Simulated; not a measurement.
## Relaxation of Al23FeP24

Theory: DFT PBE, scalar-relativistic, plane waves, PAW. (420 eV cutoff, 2×2×2 k-mesh, Gaussian smearing of 0.01 eV, collinear spin)

What was changed: Fe on a Al site (Wyckoff letter b), charge +1, atoms relaxed at the host's cell.

In a supercell of 48 atoms the defect feels its periodic images, and the cell reads as a metal on the mesh, so a level in the gap can't be told from a carrier in the bands.

Command:

```bash
dft run input.yaml --threads 4 --pin off --max-ram 8192MiB --backend cpu --events-out ev --progress --plain --runs-dir out
```

Input:

```yaml
crystal:
  lattice:
    - [3.8876750244, -6.7336506654, 6.3807248229]
    - [3.8876750243, 6.7336506654, 6.3807248229]
    - [-7.7753500486, -1.0e-10, 6.3807248229]
  atoms:
    - { symbol: Fe, position: [0.3337793621, 0.1671126954, 0.5004460287], spin: 4.0 }
    - { symbol: Al, position: [0.6667077844, 0.5000411177, 0.8333744511] }
    - { symbol: Al, position: [0.0006988533, 0.3328892793, 0.6661183776] }
    - { symbol: Al, position: [0.499555946, 0.3327850443, 0.16736552] }
    - { symbol: Al, position: [0.8334029995, 0.1665978741, 2.5931e-05] }
    - { symbol: Al, position: [0.1669759483, 0.4992837502, 0.3339178111] }
    - { symbol: Al, position: [0.4994517109, 0.8340321866, 0.6662226127] }
    - { symbol: Al, position: [0.8333592643, 0.6667363328, 0.4999312074] }
    - { symbol: Al, position: [0.1672511444, 0.0003092817, 0.8326170835] }
    - { symbol: Al, position: [0.3332645408, 0.6666925976, 6.96662e-05] }
    - { symbol: Al, position: [0.6659504168, 0.0005844777, 0.333642615] }
    - { symbol: Al, position: [7.05339e-05, 0.8334038673, 0.1667372006] }
    - { symbol: Al, position: [0.6660383732, 0.3330807719, 0.5001063905] }
    - { symbol: Al, position: [7.78912e-05, 0.6666865053, 0.8331916631] }
    - { symbol: Al, position: [0.3334397238, 0.4993717065, 0.6664141053] }
    - { symbol: Al, position: [0.8333531719, 0.4998583298, 0.1667445578] }
    - { symbol: Al, position: [0.1667032065, 0.3333619611, -0.0001743814] }
    - { symbol: Al, position: [0.5000286277, 0.6664922853, 0.3333698731] }
    - { symbol: Al, position: [0.833158952, 3.65398e-05, 0.6666952944] }
    - { symbol: Al, position: [0.1671340729, 0.8340158395, 0.5003172578] }
    - { symbol: Al, position: [0.4997474386, 0.1667730572, 0.8327050398] }
    - { symbol: Al, position: [0.6665249964, 0.8334112245, 1.98386e-05] }
    - { symbol: Al, position: [0.0006825062, 0.1669839245, 0.3338007396] }
    - { symbol: Al, position: [0.3336505911, 0.0004674063, 0.1673491728] }
    - { symbol: P, position: [0.4561573591, 0.2894906924, 0.6228240258] }
    - { symbol: P, position: [0.7916723895, 0.6250057228, 0.9583390562] }
    - { symbol: P, position: [0.1249408017, 0.4582119135, 0.7914025617] }
    - { symbol: P, position: [0.6248785802, 0.4580692284, 0.2916074683] }
    - { symbol: P, position: [0.9585109795, 0.2915984517, 0.1250997799] }
    - { symbol: P, position: [0.2916736598, 0.6251353695, 0.4585005201] }
    - { symbol: P, position: [0.624735895, 0.958274135, 0.7915452469] }
    - { symbol: P, position: [0.9584331132, 0.7918443128, 0.6249317851] }
    - { symbol: P, position: [0.2918338534, 0.1250069931, 0.9584687028] }
    - { symbol: P, position: [0.4582651184, 0.7917664466, 0.1251776462] }
    - { symbol: P, position: [0.7918020362, 0.1251671868, 0.4583403264] }
    - { symbol: P, position: [0.1248520203, 0.9581853537, 0.291518687] }
    - { symbol: P, position: [0.7916819685, 0.458092964, 0.6248548144] }
    - { symbol: P, position: [0.1250078308, 0.7917810727, 0.9580084825] }
    - { symbol: P, position: [0.4581881477, 0.6250153019, 0.7914262973] }
    - { symbol: P, position: [0.9584477394, 0.6246751492, 0.2916744975] }
    - { symbol: P, position: [0.2915155577, 0.458185975, 0.1250953364] }
    - { symbol: P, position: [0.6248526417, 0.7917620031, 0.4581822243] }
    - { symbol: P, position: [0.9584286698, 0.124848891, 0.7915193083] }
    - { symbol: P, position: [0.2923156808, 0.9617353148, 0.6229611397] }
    - { symbol: P, position: [0.6247596307, 0.291521481, 0.9583486352] }
    - { symbol: P, position: [0.7913418159, 0.9583411641, 0.125114406] }
    - { symbol: P, position: [0.1284019815, 0.2896278064, 0.4589823474] }
    - { symbol: P, position: [0.4562944731, 0.1256490141, 0.2950686481] }
  host:
    lattice:
      - [3.8876750243, 0.0, 0.0]
      - [-1.9438375122, 3.3668253327, 0.0]
      - [0.0, 0.0, 6.3807248229]
    atoms:
      - { symbol: Al, position: [0.3333333333, 0.6666666667, 4.36903e-05] }
      - { symbol: Al, position: [0.6666666667, 0.3333333333, 0.5000436903] }
      - { symbol: P, position: [0.3333333333, 0.6666666667, 0.3749563097] }
      - { symbol: P, position: [0.6666666667, 0.3333333333, 0.8749563097] }
total_charge: 1
basis:
  ecutwfc: 420
  xc_grid: 2
kpoints:
  mp_grid: { grid: [2, 2, 2], shift: [0.0, 0.0, 0.0] }
hamiltonian:
  xc: pbe
scf:
  occupations: { method: gaussian, width: 0.01 }
output:
  forces: true
  stress: false
  eigenvalues: true
  populations: true
  charged_corrections:
    defect_position: [0.3333479, 0.16668123, 0.50001456]
    epsilon: [[10.2218, 0.0, 0.0], [0.0, 10.2218, 0.0], [0.0, 0.0, 10.9909]]
  write_density: true
  write_potential: true
  elf: true
  volumetric_format: npy
magnetization:
  spin_polarized: true
relax:
  adjacent_minimum: "off"
  f_tol: 0.025
  max_steps: 45
```

F is the free energy.

Steps:

```csv
step,F − F(1) (eV),largest force component (eV/Å)
1,0.0000,0.308
2,-0.0280,0.159
3,-0.0347,0.019
4,-0.0347,0.019
```

Relaxed structure:

```cif
data_structure
_symmetry_space_group_name_H-M 'P 1'
_symmetry_Int_Tables_number 1
_cell_length_a 10.0583
_cell_length_b 10.0583
_cell_length_c 10.0583
_cell_angle_alpha 84.051
_cell_angle_beta 84.051
_cell_angle_gamma 84.051
_cell_volume 1002.22
loop_
_atom_site_label
_atom_site_type_symbol
_atom_site_fract_x
_atom_site_fract_y
_atom_site_fract_z
_atom_site_occupancy
Fe1 Fe 0.33398 0.16732 0.50065 1
Al1 Al 0.66698 0.50031 0.83364 1
Al2 Al 0.00103 0.33202 0.66769 1
Al3 Al 0.49869 0.33435 0.16770 1
Al4 Al 0.83311 0.16675 0.00062 1
Al5 Al 0.16854 0.50033 0.33351 1
Al6 Al 0.50102 0.83437 0.66536 1
Al7 Al 0.83395 0.66644 0.50008 1
Al8 Al 0.16684 0.00188 0.83366 1
Al9 Al 0.33341 0.66728 0.99977 1
Al10 Al 0.66699 0.00018 0.33521 1
Al11 Al 0.99973 0.83307 0.16640 1
Al12 Al 0.66665 0.33311 0.49893 1
Al13 Al 0.99991 0.66678 0.83307 1
Al14 Al 0.33226 0.49998 0.66644 1
Al15 Al 0.83345 0.49974 0.16658 1
Al16 Al 0.16647 0.33368 0.00000 1
Al17 Al 0.50035 0.66667 0.33314 1
Al18 Al 0.83333 0.99981 0.66702 1
Al19 Al 0.16608 0.83404 0.49968 1
Al20 Al 0.49978 0.16559 0.83331 1
Al21 Al 0.66641 0.83324 0.00012 1
Al22 Al 0.00071 0.16634 0.33275 1
Al23 Al 0.33301 0.99941 0.16737 1
P1 P 0.45460 0.28793 0.62127 1
P2 P 0.79164 0.62497 0.95830 1
P3 P 0.12470 0.45805 0.79159 1
P4 P 0.62472 0.45825 0.29136 1
P5 P 0.95859 0.29176 0.12507 1
P6 P 0.29225 0.62573 0.45872 1
P7 P 0.62492 0.95803 0.79139 1
P8 P 0.95841 0.79192 0.62510 1
P9 P 0.29206 0.12558 0.95906 1
P10 P 0.45843 0.79174 0.12525 1
P11 P 0.79240 0.12539 0.45891 1
P12 P 0.12439 0.95772 0.29106 1
P13 P 0.79190 0.45714 0.62438 1
P14 P 0.12530 0.79216 0.95697 1
P15 P 0.45771 0.62524 0.79047 1
P16 P 0.95883 0.62364 0.29197 1
P17 P 0.29128 0.45868 0.12481 1
P18 P 0.62535 0.79148 0.45794 1
P19 P 0.95814 0.12461 0.79202 1
P20 P 0.29234 0.96430 0.62096 1
P21 P 0.62380 0.29105 0.95857 1
P22 P 0.79030 0.95863 0.12549 1
P23 P 0.13097 0.28763 0.45901 1
P24 P 0.45429 0.12567 0.29763 1
```

The run converged. The run took 74 s on 4 threads of Intel(R) Xeon(R) Platinum 8559C (Emerald Rapids), on a shared host, peak memory 3.6 GiB.

The relaxation kept the symmetry at the defect while a level is partly filled, so a distortion that splits the level (Jahn–Teller) was held off and may lie lower. The cell is also small for a charged defect.